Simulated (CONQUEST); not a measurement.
Write the native input for CONQUEST 1.3 that does the following.

```yaml
Task: single point
Functional: PBE
Potentials_or_basis: PseudoDojo NC PBE, DZP, grid cutoff 150 Ha
k_mesh: 7 × 7 × 2
Occupations: fermi-dirac, width 0.05 eV
Spin: no spin polarisation
Solver: diagonalisation
SCF_tolerance: 1e-06
```

LaBiSe2O:

```xyz
10
Lattice="4.1540 0.0000 0.0000 0.0000 4.1540 0.0000 0.0000 0.0000 14.8437" Properties=species:S:1:pos:R:3 pbc="T T T"
Bi    0.0213    2.0755    5.4420
Bi    2.0407    4.1180    9.3922
La    0.0158    2.0829   13.5723
La    2.0275    4.1081    1.2251
Se    4.1351    2.0635    9.0011
Se    2.0291    0.0391    5.8714
Se    4.1242    2.0372    2.7896
Se    2.1376    4.1285   12.0562
O     2.0633    2.0419   14.8294
O     0.0209    4.1179   14.8418
```

The cell comes from a database or a generator and needn't be the stable form of this composition.

The cell isn't the ideal one: atoms moved at random, drawn with an rms of 0.05 Å.

One way to write it, as run:

Conquest_input

```
IO.Title LaBiSe2O
IO.Coordinates coords.dat
IO.FractionalAtomicCoords T
IO.Iprint 2
IO.Iprint_init 1
General.NumberOfSpecies 4
General.PseudopotentialType hamann
AtomMove.TypeOfRun static
AtomMove.FullStress T
Grid.GridCutoff 150
DM.SolutionMethod diagon
Diag.MPMesh T
Diag.GammaCentred T
Diag.MPMeshX 7
Diag.MPMeshY 7
Diag.MPMeshZ 2
Diag.kT 0.00183747
minE.SCTolerance 1e-6
SC.MaxIters 100
IO.AtomChargeOutput T
SC.KerkerPreCondition T
SC.KerkerFactor 0.3
SC.LinearMixingFactor 0.3
%block ChemicalSpeciesLabel
1 208.980 Bi
2 138.910 La
3 78.960 Se
4 16.000 O
%endblock
```

coords.dat

```
    7.8500054696     0.0000000000     0.0000000000
    0.0000000000     7.8500054696     0.0000000000
    0.0000000000     0.0000000000    28.0504672049
10
  0.0051390000   0.4996430000   0.3666220000 1 T T T
  0.4912590000   0.9913330000   0.6327440000 1 T T T
  0.0037990000   0.5014260000   0.9143520000 2 T T T
  0.4880810000   0.9889380000   0.0825310000 2 T T T
  0.9954480000   0.4967420000   0.6063940000 3 T T T
  0.4884550000   0.0094030000   0.3955500000 3 T T T
  0.9928130000   0.4904060000   0.1879290000 3 T T T
  0.5145760000   0.9938530000   0.8122110000 3 T T T
  0.4967030000   0.4915370000   0.9990400000 4 T T T
  0.0050230000   0.9912900000   0.9998730000 4 T T T
```

Potentials or basis: PseudoDojo NC PBE, DZP, grid cutoff 150 Ha.

Command:

```sh
$ OMP_NUM_THREADS=1 Conquest
```

Results of the run:

The pressure is 2.5 GPa, the largest force is 0.642 eV/Å and the band gap on the k mesh is 0.69 eV, indirect (least direct gap 0.99 eV). The mulliken charges are Bi +0.65; La +1.36; Se -0.48, -0.56, -0.57; O -0.97 e.

Caveat: Mulliken charges move with the basis; spin-orbit coupling is left out, which as a rule narrows the gap of such compounds by several tenths of an eV; an odd mesh through Γ misses points on the zone boundary, where band edges often lie; the basis of atomic orbitals isn't converged, which shifts pressures, moduli and gaps.

Wall time 9 min on 1 thread of AMD EPYC 7B13 (Zen 3), on a shared host, peak memory 2.6 GiB.
